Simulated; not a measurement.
# Point defect: In vacancy in InGa3N4

The calculation used DFT PBE, scalar-relativistic, plane waves, PAW. Settings: 420 eV cutoff, 3×3×2 k-mesh, shifted by half a step, Gaussian smearing of 0.01 eV, collinear spin.

Host crystal, relaxed:

```
CELL_PARAMETERS angstrom
3.30353 0.00000 0.00000
-1.65176 2.86094 0.00000
0.00000 0.00000 10.83082
ATOMIC_POSITIONS crystal
In 0.00000 0.00000 0.99831
Ga 0.66667 0.33333 0.25918
Ga 0.66667 0.33333 0.73804
Ga 0.00000 0.00000 0.49849
N 0.66667 0.33333 0.07958
N 0.66667 0.33333 0.55609
N 0.00000 0.00000 0.31662
N 0.00000 0.00000 0.79549
```

Supercell of 32 atoms, rows in host cell vectors: 0 2 0; -2 -2 0; 0 0 1. Atoms relax at the host's cell, keeping the symmetry that the supercell leaves at the site. The cell is small, so energies carry finite-size errors of tenths of an eV. The host's Kohn–Sham gap is 0.59 eV. Atoms are taken from and returned to the elements' standard states. Charged cells are corrected for image charges with the computed static dielectric tensor (mean 12.3) and aligned with the host's potential at far atoms (alignment terms reach 2.62 eV; the program doubts the alignment in some charges, where it is up to 2.62 eV). No band-filling term is added, and the Fermi level counts from the host's valence band top.

Defect: In vacancy at (0.000, 0.000, 0.998) of the host cell.

Task: What is the formation energy of the neutral defect?

Result: 5.31 eV.

Task: Does the neutral defect carry a moment, and how do its surroundings relax?

Result: It changes the cell's moment by 2.78 μB (a fraction, from partly filled bands). The nearest neighbours before are 3 N at 2.10 Å, 1 N at 2.20 Å; after relaxation the atoms near the site are 3 N at 2.16 Å, 1 N at 2.42 Å; the largest move is 0.23 Å.

Task: Charges +1, 0, -1, -2, -3 were computed. Which is stable where in the gap?

Result: Among the charges computed the stable one is 0 at the valence band top, changing to -1 at 0.05 eV. In charge +1, -2, -3 the extra carrier would gain by moving to a band edge of the host, so it isn't bound in the gap. In charge +1, 0, -2, -3 the cell has partly filled bands: a level of the defect may be part filled, the carrier may sit in the host's bands, or levels may cross between the k points, so transitions that involve it are doubtful. Levels between neighbouring charges: (+1/0) -0.47 eV, (0/-1) 0.05 eV, (-1/-2) 0.91 eV, (-2/-3) 1.98 eV.

Timing: 9 of the runs behind this took 4 to 74 s of wall time each (median 38 s), on 1 to 4 threads of Intel Xeon 6975P-C (Granite Rapids), where recorded. Of these: PBE single point (32 atoms), 5.7 s on 4 threads; PBE relaxation (5 runs, 31 atoms), 38 to 74 s each on 4 threads. Launch command of the longest: `dft run input.yaml --threads 4 --pin off --max-ram 10240MiB --backend cpu --events-out ev --progress --plain --runs-dir out`. The times give a sense of scale, and aren't a controlled comparison. Some machines were shared with other jobs. The program was a development build.
